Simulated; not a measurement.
Input and command of a plane-wave DFT calculation:

```yaml
crystal:
  lattice:
    - [4.1473519759, 0.0, 0.0]
    - [0.0, 4.1473519759, 0.0]
    - [0.0, 0.0, 5.6386472113]
  atoms:
    - { symbol: Na, position: [0.0, 0.0, 0.0] }
    - { symbol: Sb, position: [0.5, 0.5, 0.5] }
    - { symbol: Se, position: [0.0, 0.0, 0.5] }
    - { symbol: Se, position: [0.5, 0.5, 0.0] }
basis:
  ecutwfc: 420
kpoints:
  mp_grid: { grid: [10, 10, 8] }
hamiltonian:
  xc: pbe
scf:
  occupations: { method: gaussian, width: 0.1 }
output:
  forces: true
  stress: true
  eigenvalues: true
relax:
  adjacent_minimum: "off"
  f_tol: 0.01
  max_steps: 30
  cell: { stress_tol: 0.1, fix: [volume] }
```

```bash
dft run input.yaml --threads 1 --pin off --max-ram 2560MiB --backend cpu --events-out ev --progress --plain --runs-dir out
```

Processor: Intel(R) Xeon(R) 6975P-C (Granite Rapids), 1 thread, on a host shared with other jobs.

Q: Estimate time, memory and problem size.

A: About 24 s on 1 thread of Intel(R) Xeon(R) 6975P-C (Granite Rapids), with other jobs on the host, peak memory 0.68 GiB. It solves 34 bands at 105 k points (the mesh reduced by the symmetry that the task leaves, which can be less than the crystal's) with about 1891 plane waves, in 17 SCF iterations over 3 ionic steps.
